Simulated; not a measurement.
## RbSn2P3O12 — ¹¹⁹Sn Mössbauer parameters

Cell: a refined structure from the COD, ions relaxed with PBE at fixed cell.

Space group R-3:H (No. 148); a = 8.3400, c = 24.0070 Å, γ = 120.00°.

| site | Wyckoff | site symmetry | x | y | z |
| --- | --- | --- | --- | --- | --- |
| Rb1 | 3b | -3. | 0.0000 | 0.0000 | 0.5000 |
| Rb2 | 3a | -3. | 0.0000 | 0.0000 | 0.0000 |
| Sn3 | 6c | 3. | 0.0000 | 0.0000 | 0.3516 |
| Sn5 | 6c | 3. | 0.0000 | 0.0000 | 0.8441 |
| P | 18f | 1 | 0.6650 | 0.0421 | 0.5829 |
| O13 | 18f | 1 | 0.4718 | 0.8886 | 0.5636 |
| O19 | 18f | 1 | 0.9676 | 0.7812 | 0.3053 |
| O25 | 18f | 1 | 0.7904 | 0.9581 | 0.5939 |
| O31 | 18f | 1 | 0.7611 | 0.1936 | 0.5376 |

One atom of each set is listed; the run and its k-mesh use a cell of 36 atoms with edges of 9.34, 9.34, 9.34 Å.

Computed with an electronic-structure code: DFT, PBE, plane waves and PAW, scalar-relativistic, 420 eV cutoff, Γ-centred 4×4×4 k-points, Fermi–Dirac smearing 0.02 eV.

Isomer shifts (against SnO₂) follow from the electron density at the nucleus, δ = α(ρ − ρ₀), with α = 0.099 mm s⁻¹ a₀³ and ρ₀ = 183191.44 a₀⁻³ from a line fitted to 8 measured compounds at this level of theory (rms miss 0.12 mm/s). ΔE_Q = ½eQV_zz(1 + η²/3)^½ with Q = -0.132 b for the 23.9 keV state.

Q: Where do the absorption lines lie?

A: Sn3 (2 atoms a cell): δ = -0.29, |ΔE_Q| = 0.22 mm/s, a doublet too narrow to resolve, seen as one line at -0.29 mm/s; Sn5 (2 atoms a cell): δ = -0.23, |ΔE_Q| = 0.15 mm/s, a doublet too narrow to resolve, seen as one line at -0.23 mm/s. Sites whose lines lie closer than the usual line width (about 0.8 mm/s) merge into common lines in a spectrum.

Without spin–orbit coupling (the program notes it for Sn) the gradients can shift by some per cent, and by up to a factor of two, as the program warns.

The run behind this (36 atoms in its input) needed 7.9 min on one thread of Arm Neoverse V1. Launch command: `dft run input.yaml --threads 1 --pin off --max-ram 3072MiB --backend cpu --events-out ev --progress --plain --runs-dir out`. The host was shared, and the program was a development build.
